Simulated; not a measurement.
## BaO: relaxation of cell and atoms with HF

Crystal: BaO.

```
Ba O
1.0
     0.00000    2.75000    2.75000
     2.75000    0.00000    2.75000
     2.75000    2.75000    0.00000
Ba O
1 1
Direct
  0.00000 0.00000 0.00000
  0.50000 0.50000 0.50000
```

- Program: an electronic-structure code
- Task: relaxation of cell and atoms
- Functional: HF
- Potentials or basis: built-in PAW
- Cutoff: 420 eV (not typed: the program's choice for these potentials)
- k mesh: 4 × 4 × 4
- Occupations: fermi-dirac, width 0.05 eV
- Spin: no spin polarisation

- Relaxed volume: 22.38 Å³/atom
- Relaxed cell: a = 3.985 Å, b = 3.985 Å, c = 3.985 Å, α = 60.00°, β = 60.00°, γ = 60.00°
- Space group after relaxing (to 0.05 Å): Fm-3m (No. 225)
- Energy gained by relaxing: 29.3 meV/atom
- Ionic steps: 8
- Pressure after relaxing: 0.0 GPa
- Band gap on the k mesh: 10.80 eV, direct

The path:
```csv
step,energy change (eV),largest force (eV/Å),volume (Å³)
1,0.0000,0.0000,41.59
2,-0.0020,0.0000,47.98
3,-0.0547,0.0000,45.00
4,-0.0554,0.0000,44.63
5,-0.0554,0.0000,44.67
6,-0.0584,0.0000,44.67
7,-0.0584,0.0000,44.76
8,-0.0585,0.0000,44.76
```

Final structure:
```
Ba O
1.0
     0.00000    2.81812    2.81812
     2.81812    0.00000    2.81812
     2.81812    2.81812    0.00000
Ba O
1 1
Direct
  0.00000 0.00000 0.00000
  0.50000 0.50000 0.50000
```

Levels at points of the mesh, in eV from the valence-band top:
```
             k point  band 5  band 6  band 7  band 8  band 9  band 10  band 11  band 12
  (0.00, 0.00, 0.00)  -11.60   -0.51   -0.51   -0.51   12.22    13.94    13.94    13.94
 (0.00, 0.00, -0.50)  -11.68   -2.09   -1.65   -1.65   14.01    16.74    16.85    16.85
(0.00, -0.50, -0.50)  -12.28   -0.24   -0.24    0.00   10.80    15.37    18.41    18.82
```

It took 47 s on 1 × NVIDIA H100 80GB HBM3 with 2 threads of AMD EPYC 7R13 Processor (Zen 3) (shared host), peak memory 1.6 GiB.

Caveat: the k mesh is coarse (spacing up to 0.49 Å⁻¹), so the values aren't converged, least of all with exact exchange; the plane-wave basis is chosen anew once the cell has moved, so the energies of steps on either side of that aren't comparable; spin-orbit coupling is left out, which moves the levels of the heavy elements; the PAW data sets come from PBE, with cores solved anew for the run's functional, which leaves a small shift of forces and pressure. Zero-point motion and thermal expansion aren't in these numbers.
